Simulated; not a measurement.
The system is HfS3.

```
Hf S
1.0
     5.13401    0.00000    0.00000
     0.00000    3.59888    0.00000
    -1.20588    0.00000    9.08945
Hf S
2 6
Direct
  0.71442 0.25000 0.34864
  0.28558 0.75000 0.65136
  0.47284 0.75000 0.17805
  0.52716 0.25000 0.82195
  0.76230 0.75000 0.55190
  0.23770 0.25000 0.44810
  0.12427 0.25000 0.82182
  0.87573 0.75000 0.17818
```

The cell is a database's computed one.

| Property | Result |
| --- | --- |
| Program | unnamed code |
| Task | single point |
| Functional | PBEsol |
| Potentials or basis | built-in PAW |
| Cutoff | 420 eV (not typed: the program's choice for these potentials) |
| k mesh | 5 × 7 × 3 |
| Occupations | fermi-dirac, width 0.05 eV |
| Spin | no spin polarisation |

On this cell: pressure -1.5 GPa; largest force 0.344 eV/Å; band gap on the k mesh 1.00 eV, indirect (least direct gap 1.04 eV).

The same run follows on a disturbed copy (atoms moved at random, drawn with an rms of 0.05 Å):

```
Hf S
1.0
     5.13401    0.00000    0.00000
     0.00000    3.59888    0.00000
    -1.20588    0.00000    9.08945
Hf S
2 6
Cartesian
  3.2449 0.9061 3.1372
  0.6836 2.6808 5.9201
  2.1646 2.6669 1.6312
  1.6873 0.8811 7.4593
  3.2768 2.6691 4.9703
  0.6759 0.8117 4.0565
  -0.3446 0.9274 7.4461
  4.2602 2.6649 1.6549
```

Task: What does the disturbed cell give?

Result: The energy moves by +9.8 meV/atom; pressure -0.5 GPa; largest force 1.072 eV/Å; band gap on the k mesh 1.00 eV, indirect (least direct gap 1.02 eV).

Forces on the atoms (eV/Å):
```
Hf  -0.254 -0.519  0.515
Hf   0.050  0.009 -0.511
S    0.089  0.124 -0.093
S    1.065 -0.115  0.041
S   -0.236  0.093  0.445
S    0.097  0.404 -0.021
S   -1.029 -0.174  0.015
S    0.217  0.178 -0.391
```

Stress tensor (GPa, compression positive):
```
-0.60  0.12 -0.42
 0.12 -0.84 -1.06
-0.42 -1.06  0.07
```

Caveats: odd divisions of the mesh miss points on the zone boundary, where band edges often lie, so the gap on the mesh can be too wide; spin-orbit coupling is left out, which moves the levels of the heavy elements; the PAW data sets come from PBE, with cores solved anew for the run's functional, which leaves a small shift of forces and pressure; this functional lacks dispersion, which binds the layers, so the pressure and a relaxed spacing across them are unreliable (some runs).

A k mesh can miss the band edges.

Of two timed runs behind this (PBEsol single point; inputs of 8 atoms), the shorter took 7.5 s of wall time and the longer 16 s, on 4 threads of Arm Neoverse V1. Launch command: `dft run input.yaml --threads 4 --pin off --max-ram 11264MiB --backend cpu --events-out ev --progress --plain --runs-dir out`. The hosts were shared, so the times are rough. The program was a development build.
